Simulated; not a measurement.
YGa2: course of a relaxation

Level of theory: DFT PBEsol, scalar-relativistic, plane waves, PAW. Settings: 420 eV cutoff, 12×12×10 k-mesh, Gaussian smearing of 0.10 eV, no spin polarisation.

What was changed: biaxial strain in the a-b plane, c and atoms relaxed: +4.5 %.

Input:

```yaml
crystal:
  lattice:
    - [4.3530784484, 0.0, 0.0]
    - [-2.1765392242, 3.769876521, 0.0]
    - [0.0, 0.0, 3.9227348951]
  atoms:
    - { symbol: "Y", position: [0.0, 0.0, 0.0] }
    - { symbol: Ga, position: [0.3333333333, 0.6666666667, 0.5] }
    - { symbol: Ga, position: [0.6666666667, 0.3333333333, 0.5] }
basis:
  ecutwfc: 420
kpoints:
  mp_grid: { grid: [12, 12, 10] }
hamiltonian:
  xc: pbesol
scf:
  occupations: { method: gaussian, width: 0.1 }
output:
  forces: true
  stress: true
  eigenvalues: true
relax:
  adjacent_minimum: "off"
  f_tol: 0.008
  max_steps: 40
  cell: { stress_tol: 0.05, fix: [a, b, gamma] }
```

F is the free energy. Steps run on the plane waves of an earlier cell, but the last one, and at times one on the way, on a freshly chosen basis, so a repeated geometry can differ a little in energy. The held parts of the cell keep their stress, so P needn't end at zero.

Steps:

| step | F − F(1) (eV) | largest force component (eV/Å) | V (Å³/atom) | P (GPa) |
| --- | --- | --- | --- | --- |
| 1 | 0.0000 | 0.000 | 21.458 | -5.74 |
| 2 | -0.0456 | 0.000 | 20.464 | -3.34 |
| 3 | -0.0578 | 0.000 | 19.716 | -1.10 |
| 4 | -0.0570 | 0.000 | 19.716 | -1.10 |

Relaxed structure:

```xyz
3
Lattice="4.3531 0.0000 0.0000 -2.1765 3.7699 0.0000 0.0000 0.0000 3.6042" Properties=species:S:1:pos:R:3 pbc="T T T"
Y     0.0000    0.0000    0.0000
Ga    0.0000    2.5133    1.8021
Ga    2.1765    1.2566    1.8021
```

The structure is hexagonal, space group P6/mmm (No. 191). Conventional cell: a = 4.353 Å, b = 4.353 Å, c = 3.604 Å, α = 90.00°, β = 90.00°, γ = 120.00°. Y (site symmetry 6/mmm) has 12 Ga at 3.09 Å as nearest neighbours. Ga (site symmetry -6m2) has 3 Ga at 2.51 Å as nearest neighbours.

The run converged. The run took roughly 80 core-seconds.